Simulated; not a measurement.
## Sr₂CaTeO₆: field gradients against cell size

Reference cell: a COD entry, its atoms then relaxed with r2SCAN in this cell.

Space group P2_1/c (No. 14); a = 5.7992, b = 5.8376, c = 10.0416 Å, β = 125.08°.

| site | Wyckoff | site symmetry | x | y | z |
| --- | --- | --- | --- | --- | --- |
| Sr | 4e | 1 | 0.2577 | 0.4648 | 0.7500 |
| Ca | 2c | -1 | 0.0000 | 0.5000 | 0.0000 |
| Te | 2b | -1 | 0.5000 | 0.0000 | 0.0000 |
| O9 | 4e | 1 | 0.3545 | 0.2664 | 0.0428 |
| O13 | 4e | 1 | 0.2735 | 0.8069 | 0.0381 |
| O17 | 4e | 1 | 0.1960 | 0.0217 | 0.7722 |

One atom of each set is listed.

Method: Kohn–Sham DFT, r2SCAN, plane waves and PAW, scalar-relativistic, 500 eV cutoff, Γ-centred 5×4×3 k-points, Fermi–Dirac smearing 0.02 eV.

The cell is scaled uniformly, and the ions keep their fractional positions. Five of the sites with a gradient are followed.

| V/V₀ | Sr V_zz (η) | Ca V_zz (η) | Te V_zz (η) | O9 V_zz (η) | O13 V_zz (η) |
| --- | --- | --- | --- | --- | --- |
| 0.97 | ? | ? | ? | ? | ? |
| 1.00 | -4.66 (0.41) | 0.40 (0.57) | 0.59 (0.95) | 9.97 (0.16) | 9.88 (0.15) |
| 1.03 | -4.45 (0.41) | 0.37 (0.56) | 0.56 (0.98) | 10.43 (0.15) | 10.34 (0.14) |

(1) Fill in the row for V/V₀ = 0.97 (V_zz in 10²¹ V/m²).

Without spin–orbit coupling the gradients at and beside Te can be off by some per cent, at some sites by more.

Results:

(1) Sr: -4.89 (0.42), Ca: 0.43 (0.58), Te: 0.63 (0.93), O9: 9.48 (0.17), O13: 9.40 (0.17). Logarithmic slopes d ln|V_zz|/d ln V over the series: Sr -1.6, Ca -2.3, Te -2.0, O9 1.6, O13 1.6. Point charges on a uniformly scaled lattice would give −1; charge that moves in the bonds makes the difference.

The atoms aren't relaxed in the scaled cells (forces up to 0.31 eV/Å): every bond scales with the cell, where a real crystal would keep its stiff bonds nearly fixed.

Timing: 3 timed runs behind this (inputs of 20 atoms) took 29 s to 2.2 min of wall time each, on 4 threads of Arm Neoverse V2. Launch command: `dft run input.yaml --threads 4 --pin off --max-ram 8192MiB --backend cpu --events-out ev --progress --plain --runs-dir out`. The hosts were shared with other jobs. The program was a development build.
